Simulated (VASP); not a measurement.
Input of a VASP 6.6.1 run:

INCAR

```
  PREC = Accurate
  ENCUT = 520
  EDIFF = 1E-7
  ISMEAR = 0
  SIGMA = 0.02
  LREAL = False
  LASPH = True
  NELM = 100
  ALGO = Fast
  ISIF = 2
  LWAVE = False
  LCHARG = False
  GGA = PE
  NBANDS = 11
```

The input KPOINTS:

```
Automatic mesh
0
Gamma
  8 8 8
```

The input POSCAR:

```
HCl
1.0
   -2.1687230881      2.8408868207      2.0738483638
    2.1564301114     -2.8568285961      2.0829152638
    2.0537558481      2.7718138361     -2.0949448523
H Cl
1 1
Direct
    0.6548202150      0.6940913697      0.0043777364
    1.0131797850      0.9739086303     -0.0043777364
```

Potentials or basis: VASP PAW PBE potentials, release 64 (H, Cl).

The run is started by

```sh
$ cat potpaw_PBE.64/H/POTCAR potpaw_PBE.64/Cl/POTCAR > POTCAR
$ mpirun -np 1 vasp_std > vasp.out
```

Q: Estimate the pressure.

A: -2.7 GPa.

Q: Estimate the largest force.

A: 1.979 eV/Å.

Forces on the atoms (eV/Å):
```
H   -0.225  0.225  1.953
Cl   0.225 -0.225 -1.953
```

Caveat: forces of over 1 eV/Å show positions far from the minimum, so gaps and moduli don't describe the material at rest.

Time and hardware: the PBE single point behind this (2 atoms in its input) took 50 s of wall time on one MPI rank of Intel Xeon 6975P-C (Granite Rapids). The host was shared with other jobs.
